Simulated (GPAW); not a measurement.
EuH3Pd in GPAW: convergence with smearing width (eV)

Input of the first run (smearing width (eV) 0.5); the others differ in this setting and in those tied to it:

File run.py:

```python
from ase.dft.bandgap import bandgap
from ase.io import read, write
from ase.units import GPa
from gpaw import GPAW, PW

atoms = read('POSCAR')
atoms.set_initial_magnetic_moments([7.0, 0.0, 0.0, 0.0, 0.0])

calc = GPAW(mode=PW(800),
            xc='PBE',
            kpts={'size': (5, 5, 5), 'gamma': True},
            occupations={'name': 'methfessel-paxton', 'order': 0, 'width': 0.5},
            nbands=37,
            convergence={'density': 1e-05, 'energy': 1e-05},
            maxiter=100,
            txt='gpaw.txt')
atoms.calc = calc
energy = atoms.get_potential_energy()
forces = atoms.get_forces()
stress = atoms.get_stress()
calc.write('gs.gpw')
write('result.traj', atoms)
print(f'Energy: {energy:.6f} eV')
print('Forces (eV/A):')
print(forces.round(4))
print('Stress (GPa):', (stress / GPa).round(3))
print('Moments:', calc.get_magnetic_moments().round(3))
print('Fermi level:', round(calc.get_fermi_level(), 4), 'eV')
print(f'Gap: {bandgap(calc)[0]:.4f} eV, direct: {bandgap(calc, direct=True)[0]:.4f} eV')
```

POSCAR

```
EuH3Pd
1.0
    3.8001000000      0.0000000000      0.0000000000
    0.0000000000      3.8001000000      0.0000000000
    0.0000000000      0.0000000000      3.8001000000
Eu Pd H
1 1 3
Direct
    0.5000000000      0.5000000000      0.5000000000
    0.0000000000      0.0000000000      0.0000000000
    0.0000000000      0.0000000000      0.5000000000
    0.0000000000      0.5000000000      0.0000000000
    0.5000000000      0.0000000000      0.0000000000
```

Potentials or basis: GPAW PAW data sets (gpaw-data 1.2.1), pw.

Run with:

```console
$ OMP_NUM_THREADS=1 python run.py
```

Hardware: 1 thread of AMD EPYC 9R45 96-Core Processor (Zen 5) (shared host).

```csv
smearing width (eV),"energy less the tightest run, at zero smearing (meV/atom)",pressure (GPa),largest site moment (μB),SCF cycles,CPU time (s),peak memory (GiB)
0.5,-4.00,0.70,6.56,14,21,0.24
0.3,-0.24,0.76,6.59,14,20,0.23
0.2,-0.02,0.80,6.60,14,21,0.24
0.15,-0.22,0.81,6.61,14,21,0.24
0.1,-0.29,0.81,6.61,18,25,0.24
0.05,-0.04,0.78,6.61,19,26,0.24
0.025,0.00,0.75,6.62,21,29,0.24
0.01,0.00,0.72,6.62,22,30,0.24
```

Against the tightest run, the energy stays within 1 meV/atom from 0.3 on; the pressure stays within 0.1 GPa from 0.5 on; the largest site moment stays within 0.02 μB from 0.2 on. Narrower smearing needs a denser k mesh, so at a fixed mesh the narrowest width isn't the most accurate. The tightest run that finished is the yardstick and may itself not be fully converged.

Caveat, for the tightest run too: one-centre terms of the f shell are cut off; spin-orbit coupling is left out, which moves the levels of the heavy elements; without U or exact exchange the f levels are misplaced, which can close gaps and shift moments and volumes. The state reached can hang on the start; a lower one may exist.
